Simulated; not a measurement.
AlAs:

```
As Al
1.0
     0.00000    2.83040    2.83040
     2.83040    0.00000    2.83040
     2.83040    2.83040    0.00000
As Al
1 1
Cartesian
  4.2456 4.2456 4.2456
  0.0000 0.0000 0.0000
```

Base run:

| Property | Result |
| --- | --- |
| Program | unnamed code |
| Functional | PBE |
| Potentials or basis | built-in PAW |
| Cutoff | 420 eV (not typed: the program's choice for these potentials) |
| k mesh | 8 × 8 × 8 |
| Occupations | fermi-dirac, width 0.05 eV |
| Spin | no spin polarisation |

Its results: band gap on the k mesh 1.44 eV, indirect (least direct gap 2.05 eV); pressure 2.6 GPa.

Q: The run is repeated on the same cell with these changes: functional from PBE to LDA. What comes out?

A: Band gap on the k mesh 1.35 eV, indirect (least direct gap 1.85 eV); pressure -1.2 GPa.

LDA binds more tightly than PBE, so the same cell stands under less pressure.

Caveats: the PAW data sets come from PBE, with cores solved anew for the run's functional, which leaves a small shift of forces and pressure (some runs).

Wall times with 2 atoms in the input: PBE band structure, 4.3 s; LDA band structure, 6.4 s. They ran on one thread of Intel Xeon at 2.3 GHz. This isn't a like-for-like benchmark. The hosts were shared, and the program was a development build.
